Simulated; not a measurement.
Crystal: YbAl3.

```
CELL_PARAMETERS angstrom
4.29210 0.00000 0.00000
0.00000 4.29210 0.00000
0.00000 0.00000 4.29210
ATOMIC_POSITIONS crystal
Yb 0.00000 0.00000 0.00000
Al 0.50000 0.00000 0.50000
Al 0.50000 0.50000 0.00000
Al 0.00000 0.50000 0.50000
```

The cell comes from a database or a generator and needn't be the stable form of this composition.

Base run:

| Property | Result |
| --- | --- |
| Program | unnamed code |
| Functional | LDA |
| Potentials or basis | all-electron LAPW, scalar-relativistic |
| Cutoff | 194 eV (chosen from the basis error) |
| Basis error allowed | 0.002 eV/atom |
| k mesh | 6 × 6 × 6 |
| Occupations | fermi-dirac, width 0.05 eV |
| Spin | collinear spin, ferromagnetic start |
| Starting moments | [1.0, 0.0, 0.0, 0.0] μB |

Its results: pressure -7.0 GPa; net moment 0.00 μB per cell.

Problem. The run is repeated on the same cell with these changes: functional from LDA to PBEsol. What comes out?

Solution. Pressure -5.0 GPa; net moment 0.00 μB per cell.

PBEsol binds less tightly than LDA, so the same cell stands under more pressure.

Caveats: an open f shell can end in a state above the lowest; the starting moments weren't kept.

Wall times with 4 atoms in the input: LDA band structure, 12 s; PBEsol band structure, 19 s. They ran on 4 threads of Intel Xeon 6975P-C (Granite Rapids). The times give a sense of scale, and aren't a controlled comparison. The hosts were shared, and the program was a development build.
